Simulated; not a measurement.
## InGa$_{3}$N$_{4}$: the gap against volume

InGa$_{3}$N$_{4}$, P3m1, a = 3.267 Å, c = 10.719 Å. The structure is a Materials Project entry; whether it is the stable form wasn't checked. The program: r2SCAN, PAW, 500 eV, Γ-centred 12×12×4 mesh on 8 atoms, Gaussian smearing 0.02 eV; no spin polarisation. Shape and atoms are relaxed at each volume; x = ln(V/V0) with V0 = 12.384 Å³/atom. The gap is read at the mesh points alone.

```tsv
x	gap y (eV)
-0.1278	1.478
-0.0943	1.382
-0.0619	1.282
-0.0305	1.178
0.0000	1.071
0.0296	0.962
0.0583	0.852
0.0953	?
```

Task: Fit a straight line to the other rows, give the volume deformation potential of the gap and its pressure coefficient, and predict the missing gap. B0 = 175.7 GPa.

Result: Means x = -0.03237, y = 1.1721; Σ(Δx)² = 0.02693, ΣΔxΔy = -0.09074; the slope is their ratio. y = 1.063 − 3.370 x. The slope is the deformation potential a = dE_g/d ln V = -3.37 eV, and dE_g/dP = −a/B0 = 19.2 meV/GPa. With a term in x² added, the coefficient of x becomes -3.589, 6 % more, which shows how far this figure hangs on the form. At x = 0.0953 the fit asked for gives 0.742 eV. The run gave 0.705 eV, so the fit is 0.037 eV too high, 4.8 % of the span of the series, against an rms of 0.011 eV on the fitted rows. The row lies outside the fitted range. With a term in x² added, a fit to the same known rows predicts 0.701 eV, so most of the miss is curvature that the known rows already hold.

Semilocal functionals give gaps under the measured ones; changes of the gap mostly carry over better.

Wall times with 8 atoms in the input, where recorded: r2SCAN fixed-volume relaxation (7 runs), 44 to 98 s each on 2 threads of Intel Xeon 6975P-C (Granite Rapids); r2SCAN cell relaxation, 2.7 min on 2 threads of AMD EPYC 7R43 (Zen 3). Launch command: `dft run input.yaml --threads 2 --pin off --max-ram 5120MiB --backend cpu --events-out ev --progress --plain --runs-dir out`. Each time covers all that its run computed. The hosts were shared with other jobs. The program was a development build.
